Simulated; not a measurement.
## Structures of KMgH3: which is lowest?

Plane-wave DFT with scalar-relativistic PAW potentials, cutoff 420 eV, Γ-centred meshes chosen by cell and gap, Gaussian smearing with energies taken to zero width. Every cell was relaxed (cell and atoms) in a run of its own, within the symmetry of its start. Functional: PBE.

Relaxed structures (starts from databases or built by putting these elements on another compound's sites):
A. I4mm, 5 atoms in the computed cell, a = 3.876 Å, c = 12.631 Å; sites (symmetry × multiplicity) K 4mm × 2, Mg 4mm × 2, H 2mm. × 4 + 4mm × 2; start: built
B. Pm-3m, 5 atoms in the computed cell, a = 4.025 Å; sites (symmetry × multiplicity) K m-3m × 1, Mg m-3m × 1, H 4/mm.m × 3; start: database
C. R-3, 10 atoms in the computed cell, a = 5.485 Å, c = 17.291 Å; sites (symmetry × multiplicity) K 3. × 6, Mg 3. × 6, H 1 × 18; start: built

Q: Rank them by energy. Could pressure change the order?

A:
```csv
structure,group,E − E(lowest) (meV/atom),V (Å³/atom),gap on mesh (eV)
B,Pm-3m,0.0,13.04,2.45
C,R-3,65,15.02,3.35
A,I4mm,133,18.98,2.56
```

B is lowest, 65 meV/atom under C. The lowest is also the densest of these, so pressure wouldn't bring one of the others in at first order. Other structures may lie lower than all of these, and vibrations aren't counted.

Cost: 3 timed runs behind this (PBE cell relaxation; inputs of 5 to 10 atoms) took 9.7 to 98 s of wall time each, on one thread of Arm Neoverse N1. Launch command: `dft run input.yaml --threads 1 --pin off --max-ram 2560MiB --backend cpu --events-out ev --progress --plain --runs-dir out`. The hosts were shared with other jobs. The program was a development build.
